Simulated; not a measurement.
**Structures of AlAu2: which is lowest?**

Plane-wave DFT with scalar-relativistic PAW potentials, cutoff 420 eV, Γ-centred meshes chosen by cell and gap, Gaussian smearing with energies taken to zero width. Every cell was relaxed (cell and atoms) in a run of its own, within the symmetry of its start. Functional: PBE.

Relaxed structures (starts from databases or built by putting these elements on another compound's sites):
A. I4/mmm, 3 atoms in the computed cell, a = 3.369 Å, c = 8.906 Å; sites (symmetry × multiplicity) Al 4/mmm × 2, Au 4mm × 4; start: database
B. Fd-3m, 6 atoms in the computed cell, a = 7.746 Å; sites (symmetry × multiplicity) Al -43m × 8, Au .-3m × 16; start: built
C. P6/mmm, 3 atoms in the computed cell, a = 4.711 Å, c = 2.786 Å; sites (symmetry × multiplicity) Al 6/mmm × 1, Au -6m2 × 2; start: built
D. P4/nmm, 6 atoms in the computed cell, a = 4.013 Å, c = 6.699 Å; sites (symmetry × multiplicity) Al 4mm × 2, Au -4m2 × 2 + 4mm × 2; start: built
E. Fm-3m, 3 atoms in the computed cell, a = 6.098 Å; sites (symmetry × multiplicity) Al m-3m × 4, Au -43m × 8; start: built

Question: Rank them by energy. Could pressure change the order?

Answer:
| structure | group | E − E(lowest) (meV/atom) | V (Å³/atom) | gap on mesh (eV) |
| --- | --- | --- | --- | --- |
| A | I4/mmm | 0.0 | 16.85 | 0.00 |
| E | Fm-3m | 6.8 | 18.89 | 0.00 |
| D | P4/nmm | 82 | 17.98 | 0.00 |
| C | P6/mmm | 264 | 17.85 | 0.00 |
| B | Fd-3m | 417 | 19.37 | 0.00 |

A is lowest, 7 meV/atom under E. The lowest is also the densest of these, so pressure wouldn't bring one of the others in at first order. Other structures may lie lower than all of these, and vibrations aren't counted.

Spin-orbit coupling is left out, which matters for the bands of heavy elements.

Time and hardware: 5 timed runs behind this (PBE cell relaxation; inputs of 3 to 6 atoms) took 20 s to 3 min of wall time each (median 28 s), on one thread of Intel Xeon Platinum 8375C (Ice Lake) or Intel Xeon Platinum 8581C (Emerald Rapids), where recorded. Some hosts were shared, so the times are rough. The program was a development build.
